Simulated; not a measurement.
**Every step of a relaxation of TiAu**

DFT, PBE, PAW with the program's default frozen-core files, scalar-relativistic; a Γ-centred 8×12×7 k mesh, Fermi–Dirac smearing of 0.05 eV, spin-polarised from start moments Ti1 1, Ti2 1 μB. The run relaxes cell and atoms at a target pressure of 0 GPa.

Command: `dft run input.yaml --threads 2 --pin off --max-ram 6144MiB --backend cpu --events-out ev --progress --plain --runs-dir out` It took 72 s on 2 threads of Intel(R) Xeon(R) 6975P-C (Granite Rapids), with other jobs on the host, peak memory 0.81 GiB.

```yaml
crystal:
  lattice:
    - [4.61507137, 0.0, 0.0]
    - [0.0, 2.9551944, 0.0]
    - [0.0, 0.0, 4.947513]
  atoms:
    - { symbol: Ti, position: [0.25, 0.0, 0.82019051], spin: 1.0 }
    - { symbol: Ti, position: [0.75, 0.0, 0.17980949], spin: 1.0 }
    - { symbol: Au, position: [0.25, 0.5, 0.32411048] }
    - { symbol: Au, position: [0.75, 0.5, 0.67588952] }
magnetization:
  spin_polarized: true
kpoints:
  mp_grid: { grid: [8, 12, 7] }
scf:
  occupations: { method: fermi_dirac, width: 0.05 }
hamiltonian:
  xc: pbe
  pseudopotentials: { kind: paw }
output:
  forces: true
  stress: true
  write_density: true
  write_potential: true
  elf: true
  volumetric_format: npy
relax:
  f_tol: 0.005
  max_steps: 50
  cell: {}
```

Each step lists its free energy a cell above the last geometry, the pressure, the cell vectors (Å), and Cartesian positions (Å) with forces (eV/Å).

The first step:

```
step 1  dF = 13.94 meV  P = 1.96 GPa
  cell 4.6151 0.0000 0.0000  0.0000 2.9552 0.0000  0.0000 0.0000 4.9475
  Ti 1.1538 0.0000 4.0579   0.0000 0.0000 -0.1277
  Ti 3.4613 0.0000 0.8896   0.0000 0.0000 0.1277
  Au 1.1538 1.4776 1.6035   0.0000 0.0000 -0.0911
  Au 3.4613 1.4776 3.3440   0.0000 0.0000 0.0911
```

Other magnetic orders may lie lower. Spin–orbit coupling is left out, which matters for the heavy atoms.

The symmetry of the start is kept and no stability test is made, so the end need not be the stable phase.

Task: Where does the relaxation end, and by which steps?

Result: After 6 geometries, with conventional a, b, c = 4.624, 3.003, 4.934 Å, at 17.128 Å³/atom (+1.53 % against the start) in space group Pmma, with a shortest distance of 2.833 Å and a cell moment of 1.76 μB. The further steps:
```
step 2  dF = 18.61 meV  P = -2.81 GPa  (not accepted)
  cell 4.6520 0.0000 0.0000  0.0000 3.0198 0.0000  0.0000 0.0000 4.9853
  Ti 1.1630 0.0000 4.0362   0.0000 0.0000 0.0470
  Ti 3.4890 0.0000 0.9491   0.0000 0.0000 -0.0470
  Au 1.1630 1.5099 1.5732   0.0000 0.0000 0.1441
  Au 3.4890 1.5099 3.4121   0.0000 0.0000 -0.1441
step 3  dF = 1.02 meV  P = 0.02 GPa
  cell 4.6279 0.0000 0.0000  0.0000 2.9867 0.0000  0.0000 0.0000 4.9530
  Ti 1.1570 0.0000 4.0373   0.0000 0.0000 -0.0383
  Ti 3.4709 0.0000 0.9157   0.0000 0.0000 0.0383
  Au 1.1570 1.4934 1.5872   0.0000 0.0000 0.0049
  Au 3.4709 1.4934 3.3658   0.0000 0.0000 -0.0049
step 4  dF = 0.16 meV  P = -0.09 GPa
  cell 4.6259 0.0000 0.0000  0.0000 2.9982 0.0000  0.0000 0.0000 4.9428
  Ti 1.1565 0.0000 4.0216   0.0000 0.0000 -0.0134
  Ti 3.4694 0.0000 0.9211   0.0000 0.0000 0.0134
  Au 1.1565 1.4991 1.5797   0.0000 0.0000 0.0155
  Au 3.4694 1.4991 3.3631   0.0000 0.0000 -0.0155
step 5  dF = 0.01 meV  P = -0.02 GPa
  cell 4.6244 0.0000 0.0000  0.0000 3.0030 0.0000  0.0000 0.0000 4.9352
  Ti 1.1561 0.0000 4.0128   0.0000 0.0000 0.0011
  Ti 3.4683 0.0000 0.9224   0.0000 0.0000 -0.0011
  Au 1.1561 1.5015 1.5782   0.0000 0.0000 -0.0055
  Au 3.4683 1.5015 3.3571   0.0000 0.0000 0.0055
step 6  dF = 0.00 meV  P = 0.04 GPa
  cell 4.6241 0.0000 0.0000  0.0000 3.0030 0.0000  0.0000 0.0000 4.9337
  Ti 1.1560 0.0000 4.0113   0.0000 0.0000 -0.0005
  Ti 3.4681 0.0000 0.9224   0.0000 0.0000 0.0005
  Au 1.1560 1.5015 1.5765   0.0000 0.0000 0.0045
  Au 3.4681 1.5015 3.3573   0.0000 0.0000 -0.0045
step 7  dF = -0.25 meV  P = 0.03 GPa  (same geometry on a basis chosen anew; earlier energies don't compare to the last digit)
  cell 4.6241 0.0000 0.0000  0.0000 3.0030 0.0000  0.0000 0.0000 4.9337
  Ti 1.1560 0.0000 4.0113   0.0000 0.0000 -0.0005
  Ti 3.4681 0.0000 0.9224   0.0000 0.0000 0.0005
  Au 1.1560 1.5015 1.5765   0.0000 0.0000 0.0045
  Au 3.4681 1.5015 3.3573   0.0000 0.0000 -0.0045
```
